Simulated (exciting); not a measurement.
# PdAu3 (Pm-3m) in exciting: equation of state

How stiff is PdAu3 in PBEsol, and what volume does it want? The cell is scaled to several volumes.

Everything below comes from runs of exciting sodium. Logs are shortened: lines on timing, memory, paths and dates and some standing lists are left out, and cuts for length are marked.

### 1 The crystal as given

Symmetry: Pm-3m, No. 221, cubic system. Conventional cell: a = 4.071 Å, b = 4.071 Å, c = 4.071 Å, α = 90.00°, β = 90.00°, γ = 90.00°. Au (site symmetry 4/mmm) is surrounded by 8 Au at 2.88 Å and 4 Pd at 2.88 Å. Pd (site symmetry m-3m) has 12 Au at 2.88 Å as nearest neighbours.

The cell comes from a database or a generator and needn't be the stable form of this composition.

### 2 Equation of state, PBEsol, 15.86 Å³/atom (volume scaled by 0.94)

Contents of input.xml:

```xml
<input>
  <title>PdAu3</title>
  <structure speciespath="./" tshift="false">
    <crystal scale="1">
      <basevect>7.536182342008 0.000000000000 0.000000000000</basevect>
      <basevect>0.000000000000 7.536182342008 0.000000000000</basevect>
      <basevect>0.000000000000 0.000000000000 7.536182342008</basevect>
    </crystal>
    <species speciesfile="Au.xml" rmt="2.3">
      <atom coord="0.500000000000 0.500000000000 0.000000000000"/>
      <atom coord="0.500000000000 0.000000000000 0.500000000000"/>
      <atom coord="0.000000000000 0.500000000000 0.500000000000"/>
    </species>
    <species speciesfile="Pd.xml" rmt="2.3">
      <atom coord="0.000000000000 0.000000000000 0.000000000000"/>
    </species>
  </structure>
  <groundstate do="fromscratch" ngridk="7 7 7" rgkmax="9" gmaxvr="14" lmaxapw="10" lmaxmat="10" lmaxvr="8" xctype="GGA_PBE_SOL" stype="Fermi Dirac" swidth="0.00183747" nempty="30" ValenceRelativity="iora*" epsengy="1e-05" epspot="1e-05" maxscl="60" outputlevel="normal"/>
</input>
```

Potentials or basis: all-electron LAPW+lo, shipped species files, valence relativity iora*.

Run with:

```sh
> OMP_NUM_THREADS=1 exciting_smp
```

INFO.OUT:

```text
================================================================================
EXCITING SODIUM started
[... 10 lines left out ...]

 Lattice vectors (cartesian) :
      7.5361823420      0.0000000000      0.0000000000
      0.0000000000      7.5361823420      0.0000000000
      0.0000000000      0.0000000000      7.5361823420

 Reciprocal lattice vectors (cartesian) :
      0.8337358389      0.0000000000      0.0000000000
      0.0000000000      0.8337358389      0.0000000000
      0.0000000000      0.0000000000      0.8337358389

 Unit cell volume                           :     428.0102737245
 Brillouin zone volume                      :       0.5795426621

 Species :    1 (Au)
     parameters loaded from                 :    Au.xml
     name                                   :    gold
     nuclear charge                         :     -79.00000000
     electronic charge                      :      79.00000000
     atomic mass                            :  359048.05590000
     muffin-tin radius                      :       2.30000000
     # of radial points in muffin-tin       :     450

     atomic positions (lattice) :
       1 :   0.50000000  0.50000000  0.00000000
       2 :   0.50000000  0.00000000  0.50000000
       3 :   0.00000000  0.50000000  0.50000000

 Species :    2 (Pd)
     parameters loaded from                 :    Pd.xml
     name                                   :    palladium
     nuclear charge                         :     -46.00000000
     electronic charge                      :      46.00000000
     atomic mass                            :  193991.79260000
     muffin-tin radius                      :       2.30000000
     # of radial points in muffin-tin       :     350

     atomic positions (lattice) :
       1 :   0.00000000  0.00000000  0.00000000

 Total number of atoms per unit cell        :       4

 Spin treatment                             :    spin-unpolarised

 Number of Bravais lattice symmetries       :      48
 Number of crystal symmetries               :      48

 k-point grid                               :       7    7    7
 Total number of k-points                   :      20
 k-point set is reduced with crystal symmetries

 R^MT_min * |G+k|_max (rgkmax)              :       9.00000000
 Species with R^MT_min                      :       1 (Au)
 Maximum |G+k| for APW functions            :       3.91304348
 Maximum |G| for potential and density      :      14.00000000

 G-vector grid sizes                        :      36    36    36
 Total number of G-vectors                  :   19837

 Maximum angular momentum used for
     APW functions                          :      10
     computing H and O matrix elements      :      10
     potential and density                  :       8
     inner part of muffin-tin               :       2

 Total nuclear charge                       :    -283.00000000
 Total electronic charge                    :     283.00000000
 Total core charge                          :     172.00000000
 Total valence charge                       :     111.00000000

 Number of empty states                     :      30
 Total number of valence states             :      86

 Maximum Hamiltonian size                   :     552
 Maximum number of plane-waves              :     461
 Total number of local-orbitals             :      91

 Exchange-correlation type                  :      22
     PBEsol, Phys. Rev. Lett. 100, 136406 (2008)
     Generalised gradient approximation (GGA)

[... 20 lines left out ...]
+ SCF iteration number :    1                                                  +
++++++++++++++++++++++++++++++++++++++++++++++++++++++++++++++++++++++++++++++++
 Total energy                               :    -62108.96694592
 _______________________________________________________________
 Fermi energy                               :         0.46443340
 Kinetic energy                             :     70944.54799890
 Coulomb energy                             :   -131832.52167478
 Exchange energy                            :     -1201.85432358
 Correlation energy                         :       -19.13894646

 DOS at Fermi energy (states/Ha/cell)       :       106.07690202

 Electron charges :
     core                                   :       172.00000000
     core leakage                           :         0.00459049
     valence                                :       111.00000000
     interstitial                           :         9.20841379
     charge in muffin-tin spheres :
                  atom     1    Au          :        76.81962633
                  atom     2    Au          :        76.81962633
                  atom     3    Au          :        76.81962633
                  atom     4    Pd          :        43.33270722
     total charge in muffin-tins            :       273.79158621
     total charge                           :       283.00000000

++++++++++++++++++++++++++++++++++++++++++++++++++++++++++++++++++++++++++++++++
+ SCF iteration number :    2                                                  +
++++++++++++++++++++++++++++++++++++++++++++++++++++++++++++++++++++++++++++++++
 Total energy                               :    -62144.53627277
 _______________________________________________________________
 Fermi energy                               :         0.42109833
 Kinetic energy                             :     70929.98766938
 Coulomb energy                             :   -131852.28114158
 Exchange energy                            :     -1203.10078039
 Correlation energy                         :       -19.14202017

 DOS at Fermi energy (states/Ha/cell)       :        24.06362461

 Electron charges :
     core                                   :       172.00000000
     core leakage                           :         0.00446244
     valence                                :       111.00000000
     interstitial                           :         8.45366317
     charge in muffin-tin spheres :
                  atom     1    Au          :        76.58558657
                  atom     2    Au          :        76.58558657
                  atom     3    Au          :        76.58558657
                  atom     4    Pd          :        44.78957710
     total charge in muffin-tins            :       274.54633683
     total charge                           :       283.00000000

 RMS change in effective potential (target) :  0.107806      ( 0.100000E-04)
 Absolute change in total energy   (target) :   35.5693      ( 0.100000E-04)
 Charge distance                   (target) :  0.107817E-01  ( 0.100000E-04)

++++++++++++++++++++++++++++++++++++++++++++++++++++++++++++++++++++++++++++++++
+ SCF iteration number :    3                                                  +
++++++++++++++++++++++++++++++++++++++++++++++++++++++++++++++++++++++++++++++++
 Total energy                               :    -62175.13464397
 _______________________________________________________________
 Fermi energy                               :         0.41456215
 Kinetic energy                             :     70907.09674511
 Coulomb energy                             :   -131859.65352967
 Exchange energy                            :     -1203.43249211
 Correlation energy                         :       -19.14536729

 DOS at Fermi energy (states/Ha/cell)       :        22.02810558

 Electron charges :
     core                                   :       172.00000000
     core leakage                           :         0.00430122
     valence                                :       111.00000000
     interstitial                           :         8.27921185
     charge in muffin-tin spheres :
                  atom     1    Au          :        76.79930198
                  atom     2    Au          :        76.79930198
                  atom     3    Au          :        76.79930198
                  atom     4    Pd          :        44.32288220
     total charge in muffin-tins            :       274.72078815
     total charge                           :       283.00000000
[... 438 lines left out ...]
 Electron charges :
     core                                   :       172.00000000
     core leakage                           :         0.00431392
     valence                                :       111.00000000
     interstitial                           :         8.26838613
     charge in muffin-tin spheres :
                  atom     1    Au          :        76.80673613
                  atom     2    Au          :        76.80673613
                  atom     3    Au          :        76.80673613
                  atom     4    Pd          :        44.31140549
     total charge in muffin-tins            :       274.73161387
     total charge                           :       283.00000000

 RMS change in effective potential (target) :  0.349174E-09  ( 0.100000E-04)
 Absolute change in total energy   (target) :  0.746360E-06  ( 0.100000E-04)
 Charge distance                   (target) :  0.112767E-09  ( 0.100000E-04)

++++++++++++++++++++++++++++++++++++++++++++++++++++++++++++++++++++++++++++++++
+ SCF iteration number :   19                                                  +
++++++++++++++++++++++++++++++++++++++++++++++++++++++++++++++++++++++++++++++++
 Total energy                               :    -62172.59527050
 _______________________________________________________________
 Fermi energy                               :         0.40201112
 Kinetic energy                             :     70905.62752380
 Coulomb energy                             :   -131855.75868734
 Exchange energy                            :     -1203.31965972
 Correlation energy                         :       -19.14444724

 DOS at Fermi energy (states/Ha/cell)       :        21.84197983

 Electron charges :
     core                                   :       172.00000000
     core leakage                           :         0.00431392
     valence                                :       111.00000000
     interstitial                           :         8.26838613
     charge in muffin-tin spheres :
                  atom     1    Au          :        76.80673613
                  atom     2    Au          :        76.80673613
                  atom     3    Au          :        76.80673613
                  atom     4    Pd          :        44.31140549
     total charge in muffin-tins            :       274.73161387
     total charge                           :       283.00000000

 RMS change in effective potential (target) :  0.165285E-09  ( 0.100000E-04)
 Absolute change in total energy   (target) :  0.317363E-06  ( 0.100000E-04)
 Charge distance                   (target) :  0.210372E-10  ( 0.100000E-04)

++++++++++++++++++++++++++++++++++++++++++++++++++++++++++++++++++++++++++++++++
| Convergency criteria checked for the last 2 iterations                       +
| Convergence targets achieved. Performing final SCF iteration                 +
++++++++++++++++++++++++++++++++++++++++++++++++++++++++++++++++++++++++++++++++
 Total energy                               :    -62172.59527039
 _______________________________________________________________
 Fermi energy                               :         0.40201112
 Kinetic energy                             :     70905.62752383
 Coulomb energy                             :   -131855.75868727
 Exchange energy                            :     -1203.31965972
 Correlation energy                         :       -19.14444724

 DOS at Fermi energy (states/Ha/cell)       :        21.84197981

 Electron charges :
     core                                   :       172.00000000
     core leakage                           :         0.00431392
     valence                                :       111.00000000
     interstitial                           :         8.26838613
     charge in muffin-tin spheres :
                  atom     1    Au          :        76.80673613
                  atom     2    Au          :        76.80673613
                  atom     3    Au          :        76.80673613
                  atom     4    Pd          :        44.31140549
     total charge in muffin-tins            :       274.73161387
     total charge                           :       283.00000000

++++++++++++++++++++++++++++++++++++++++++++++++++++++++++++++++++++++++++++++++
[... 12 lines left out ...]
| EXCITING SODIUM stopped                                                      =
================================================================================
```

Run time: 4.4 min. Hardware: 1 thread of Arm Neoverse V1, shared host; peak memory 0.2 GiB.

Results:

| Item | Value |
| --- | --- |
| Free energy | -1691802.5111 eV |
| Band gap on the k mesh | none (metal or under the smearing width) |
| All electrons inside the program's atomic spheres | Au 76.81; Pd 44.31 (radii Au 2.3, Pd 2.3 bohr) |

Caveat: the log's total energy holds no entropy term; the free energy is that total less TS from the occupations; the basis of Au and Ba changes in steps between geometries, so energy differences can be off by several meV.

### 3 Equation of state, PBEsol, 16.19 Å³/atom (volume scaled by 0.96)

Edit input.xml of step 2 so:

```diff
@@ -4,5 +4,5 @@
     <crystal scale="1">
-      <basevect>7.536182342008 0.000000000000 0.000000000000</basevect>
-      <basevect>0.000000000000 7.536182342008 0.000000000000</basevect>
-      <basevect>0.000000000000 0.000000000000 7.536182342008</basevect>
+      <basevect>7.589255797216 0.000000000000 0.000000000000</basevect>
+      <basevect>0.000000000000 7.589255797216 0.000000000000</basevect>
+      <basevect>0.000000000000 0.000000000000 7.589255797216</basevect>
     </crystal>
```

Potentials or basis: all-electron LAPW+lo, shipped species files, valence relativity iora*.

Run with:

```sh
> OMP_NUM_THREADS=1 exciting_smp
```

Wall time 4.6 min (1 thread of Arm Neoverse V1, shared host); peak memory 0.2 GiB.

Results (log left out):

```
Free energy                                       : -1691802.5326 eV
Band gap on the k mesh                            : none (metal or under the smearing width)
All electrons inside the program's atomic spheres : Au 76.79; Pd 44.29 (radii Au 2.3, Pd 2.3 bohr)
```

Caveat: the log's total energy holds no entropy term; the free energy is that total less TS from the occupations; the basis of Au and Ba changes in steps between geometries, so energy differences can be off by several meV.

### 4 Equation of state, PBEsol, 16.53 Å³/atom (volume scaled by 0.98)

Edit input.xml of step 3 so:

```diff
@@ -4,5 +4,5 @@
     <crystal scale="1">
-      <basevect>7.589255797216 0.000000000000 0.000000000000</basevect>
-      <basevect>0.000000000000 7.589255797216 0.000000000000</basevect>
-      <basevect>0.000000000000 0.000000000000 7.589255797216</basevect>
+      <basevect>7.641597146445 0.000000000000 0.000000000000</basevect>
+      <basevect>0.000000000000 7.641597146445 0.000000000000</basevect>
+      <basevect>0.000000000000 0.000000000000 7.641597146445</basevect>
     </crystal>
```

Run with:

```sh
> OMP_NUM_THREADS=1 exciting_smp
```

Run time: 4.6 min. Hardware: 1 thread of Arm Neoverse V1, shared host; peak memory 0.2 GiB.

The run converged. Its results:

```yaml
Free_energy: -1691802.5297 eV
Band_gap_on_the_k_mesh: none (metal or under the smearing width)
All_electrons_inside_the_program's_atomic_spheres: Au 76.77; Pd 44.27 (radii Au 2.3, Pd 2.3 bohr)
```

Caveat: the log's total energy holds no entropy term; the free energy is that total less TS from the occupations; the basis of Au and Ba changes in steps between geometries, so energy differences can be off by several meV.

### 5 Equation of state, PBEsol, 16.87 Å³/atom

Edit input.xml of step 4 so:

```diff
@@ -4,5 +4,5 @@
     <crystal scale="1">
-      <basevect>7.641597146445 0.000000000000 0.000000000000</basevect>
-      <basevect>0.000000000000 7.641597146445 0.000000000000</basevect>
-      <basevect>0.000000000000 0.000000000000 7.641597146445</basevect>
+      <basevect>7.693231125832 0.000000000000 0.000000000000</basevect>
+      <basevect>0.000000000000 7.693231125832 0.000000000000</basevect>
+      <basevect>0.000000000000 0.000000000000 7.693231125832</basevect>
     </crystal>
```

Run with:

```sh
> OMP_NUM_THREADS=1 exciting_smp
```

It took 7 min on 1 thread of Arm Neoverse V1, shared host; peak memory 0.2 GiB.

It converged, with:

```
Free energy                                       : -1691802.4909 eV
Band gap on the k mesh                            : none (metal or under the smearing width)
All electrons inside the program's atomic spheres : Au 76.75; Pd 44.25 (radii Au 2.3, Pd 2.3 bohr)
```

Caveat: the log's total energy holds no entropy term; the free energy is that total less TS from the occupations; the basis of Au and Ba changes in steps between geometries, so energy differences can be off by several meV.

(Part 1 of 2 ends here.)
